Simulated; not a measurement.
## CuO (Tenorite): band structure with RPBE

The system is CuO (Tenorite).

```
Cu O
1.0
     2.34185   -1.71130    0.00000
     2.34185    1.71130    0.00000
    -0.85003    0.00000    5.05787
Cu O
2 2
Direct
  0.50000 0.00000 0.50000
  0.00000 0.50000 0.00000
  0.41840 0.58160 0.75000
  0.58160 0.41840 0.25000
```

| Item | Value |
| --- | --- |
| Program | unnamed code |
| Task | band structure |
| Functional | RPBE |
| Potentials or basis | built-in PAW |
| Cutoff | 420 eV (not typed: the program's choice for these potentials) |
| k mesh | 10 × 10 × 5 |
| Occupations | fermi-dirac, width 0.05 eV |
| Spin | no spin polarisation |
| Path | [["G", "Y", "F", "L", "I"], ["I1", "Z", "F1"], ["Y", "X1"], ["X", "G", "N"], ["M", "G"]] |
| Points for each segment of the path | 14 |

* Pressure: 11.3 GPa
* Largest force: 0.191 eV/Å
* Band gap on the k mesh: none (metal or under the smearing width)

Forces in eV/Å, atoms in the order of the input:
```
Cu   0.000  0.000  0.000
Cu   0.000  0.000  0.000
O    0.000 -0.191  0.000
O    0.000  0.191  0.000
```

Stress tensor (GPa, compression positive):
```
11.30  0.00 -1.60
 0.00 11.64  0.00
-1.60  0.00 11.00
```

Levels at the corners of the path, in eV from the Fermi level:
| point | band 21 | band 22 | band 23 | band 24 | band 25 | band 26 | band 27 | band 28 | band 29 | band 30 |
| --- | --- | --- | --- | --- | --- | --- | --- | --- | --- | --- |
| Γ | -2.39 | -2.22 | -2.16 | -1.67 | 0.20 | 0.94 | 1.72 | 6.06 | 8.19 | 13.42 |
| Y | -2.14 | -2.12 | -1.66 | -1.22 | -0.67 | 1.06 | 3.38 | 7.16 | 8.54 | 10.07 |
| F | -1.91 | -1.85 | -1.34 | -1.34 | -0.66 | 0.19 | 4.28 | 6.19 | 8.76 | 9.58 |
| L | -1.67 | -1.67 | -1.32 | -1.32 | -0.41 | -0.41 | 5.25 | 5.25 | 9.07 | 9.07 |
| I | -1.81 | -1.81 | -1.50 | -1.50 | -0.29 | -0.29 | 5.88 | 5.88 | 9.17 | 9.17 |
| I1 | -1.81 | -1.81 | -1.50 | -1.50 | -0.29 | -0.29 | 5.88 | 5.88 | 9.17 | 9.17 |
| Z | -2.23 | -2.23 | -1.53 | -1.53 | 0.24 | 0.24 | 3.94 | 3.94 | 11.74 | 11.74 |
| F1 | -1.91 | -1.85 | -1.34 | -1.34 | -0.66 | 0.19 | 4.28 | 6.19 | 8.76 | 9.58 |
| Y | -2.14 | -2.12 | -1.66 | -1.22 | -0.67 | 1.06 | 3.38 | 7.16 | 8.54 | 10.07 |
| X1 | -2.09 | -2.02 | -1.41 | -1.32 | -1.31 | 0.89 | 4.89 | 7.23 | 7.75 | 9.93 |
| X | -2.09 | -2.02 | -1.41 | -1.32 | -1.31 | 0.89 | 4.89 | 7.23 | 7.75 | 9.93 |
| Γ | -2.39 | -2.22 | -2.16 | -1.67 | 0.20 | 0.94 | 1.72 | 6.06 | 8.19 | 13.42 |
| N | -2.06 | -1.61 | -1.53 | -1.42 | 0.01 | 0.25 | 4.91 | 6.34 | 6.98 | 11.17 |
| M | -2.21 | -2.15 | -1.73 | -1.61 | -0.09 | 0.74 | 5.14 | 6.57 | 8.11 | 8.61 |
| Γ | -2.39 | -2.22 | -2.16 | -1.67 | 0.20 | 0.94 | 1.72 | 6.06 | 8.19 | 13.42 |

Wall time 19 s on 2 threads of Intel(R) Xeon(R) Processor @ 2.50GHz (Skylake/Cascade Lake), with other jobs on the host, peak memory 0.45 GiB.

Caveat: the pressure holds a Pulay correction of +0.7 GPa for the finite cutoff; the run has no spin polarisation; semilocal functionals often make such compounds metallic where correlation or magnetic order opens a gap, which also shifts bond lengths; the PAW data sets come from PBE, with cores solved anew for the run's functional, which leaves a small shift of forces and pressure. With open d or f shells a metallic result of RPBE can be an artefact of self-interaction; +U or a hybrid may open a gap.
